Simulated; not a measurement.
Level of theory: DFT PBE, scalar-relativistic, plane waves, PAW. Settings: cutoff 420 eV, Γ-centred meshes spaced at most about 0.3 Å⁻¹, and about 0.25 Å⁻¹ or finer for metals (2π included), Gaussian smearing. Spin is collinear in cells that carry moments; the others ran without spin or lost their moments.

All energies are static (0 K, no zero-point motion).

Two forms of Ti2AlC were relaxed alike.

1. (parallel moments up to 0.4 μB)

```
CELL_PARAMETERS angstrom
2.76135 0.00000 0.00000
0.00000 2.76135 0.00000
0.00000 0.00000 6.93159
ATOMIC_POSITIONS crystal
Al 0.50000 0.50000 0.50000
Ti 0.00000 0.00000 0.17783
Ti 0.00000 0.00000 0.82217
C 0.50000 0.50000 0.00000
```

2. (no moments)

```
CELL_PARAMETERS angstrom
3.40926 0.00000 0.00000
0.00000 3.40926 0.00000
0.00000 0.00000 4.83270
ATOMIC_POSITIONS crystal
Ti 0.50000 0.50000 0.00000
Ti 0.00000 0.00000 0.50000
Al 0.50000 0.50000 0.50000
C 0.00000 0.00000 0.00000
```

**Question.** Which is lower in energy, and by how much?

**Answer.** Cell 1 is lower, by 0.45 eV/atom. Cell 1 has space group P4/mmm (No. 123), 13.2 Å³/atom and no gap on its mesh; cell 2 has space group P4/mmm (No. 123), 14.0 Å³/atom and no gap. Counting Al or Ti atoms around C (for each partner element, those within 1.25 times its shortest distance or 1.15 times the sum of covalent radii, where it is the nearest in units of that sum or under 1.3), cell 1 has C 8 and cell 2 has C 6. Their magnetic states differ too, which can make part of the margin. The denser one is the lower, and pressure would at first widen the difference. In cell 1, around Al lie 4 Al at 2.76 Å and 8 Ti at 2.97 Å; Ti has 4 C at 2.31 Å, 1 Ti at 2.47 Å, 4 Ti at 2.76 Å and 4 Al at 2.97 Å; around C lie 8 Ti at 2.31 Å and 4 C at 2.76 Å. In cell 2, around Ti on its first site lie 4 C at 2.41 Å, 2 Al at 2.42 Å and 12 Ti at 3.41 Å; Al has 6 Ti at 2.41–2.42 Å; C has 6 Ti at 2.41–2.42 Å; 1 more site not described. Both come from invented guesses. The lowest form computed isn't among them: it has the MAX phase (211) type, space group P6_3/mmc (No. 194), 14.0 Å³/atom, is reached from a Materials Project cell and lies 0.59 eV/atom below the best shown.

The magnetic state reached may not be the lowest. Cells relaxed within their symmetry can be saddle points. Some structure types and database cells were kept out of the candidates from the start, so a known form may be missing.
